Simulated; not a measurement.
ZrO₂: two-dimensional strain map

Computed with an electronic-structure code, DFT r2SCAN, scalar-relativistic, plane waves, PAW. The runs took a 500 eV cutoff, a Γ-centred 8×8×8 mesh and Gaussian smearing (0.05 eV). No spin polarisation. Energies are free energies at this smearing, counted from the undisturbed cell; pressure is positive in compression.

The starting cell (as given, not relaxed at this level; it stands at 3.0 GPa; this fluorite-type form isn't the usual structure):

```
CELL_PARAMETERS angstrom
0.00000 2.53500 2.53500
2.53500 0.00000 2.53500
2.53500 2.53500 0.00000
ATOMIC_POSITIONS crystal
Zr 0.00000 0.00000 0.00000
O 0.25000 0.25000 0.25000
O 0.75000 0.75000 0.75000
```

The cell is strained by p along both x and y and by q along z, fractional coordinates fixed. Points are written (p, q).

Energy above the undisturbed cell in meV/atom (a dash: not computed):

| p \ q | -0.080 | -0.040 | 0.000 | 0.040 | 0.080 |
| --- | --- | --- | --- | --- | --- |
| -0.080 | 725.7 | 513.3 | 393.5 | 352.6 | 379.7 |
| -0.040 | 330.2 | 172.7 | 98.5 | 94.5 | 150.4 |
| 0.000 | 159.0 | 41.6 | 0.0 | 21.7 | 96.9 |
| 0.040 | 160.5 | 71.5 | 52.4 | 91.0 | 177.9 |
| 0.080 | 293.7 | 223.9 | 219.4 | 268.1 | 361.0 |

Pressure in GPa:

```csv
p \ q,-0.080,-0.040,0.000,0.040,0.080
-0.080,115.1,88.4,66.3,48.0,32.8
-0.040,65.3,45.4,29.1,15.7,4.8
0.000,30.0,15.0,3.0,-6.7,-14.5
0.040,5.2,-6.0,-14.9,-21.9,-27.3
0.080,-11.9,-20.4,-26.9,-31.8,-35.6
```

Gap on the k-mesh in eV:

```
 p \ q  -0.080  -0.040  0.000  0.040  0.080
-0.080    4.62    3.94   3.21   2.47   1.75
-0.040    3.72    4.28   3.71   3.08   2.44
 0.000    2.91    3.49   3.92   3.43   2.89
 0.040    2.18    2.78   3.22   3.55   3.12
 0.080    1.53    2.13   2.59   2.93   3.17
```

Timing: 25 of the runs behind this (r2SCAN single point; inputs of 3 atoms) took 1.2 to 6.6 s of wall time each (median 2.5 s), on one thread of Intel Xeon 6975P-C (Granite Rapids) or Intel Xeon at 2.5 GHz (Skylake/Cascade Lake). Launch command: `dft run input.yaml --threads 1 --pin off --max-ram 2560MiB --backend cpu --events-out ev --progress --plain --runs-dir out`. The hosts were shared with other jobs. The program was a development build.
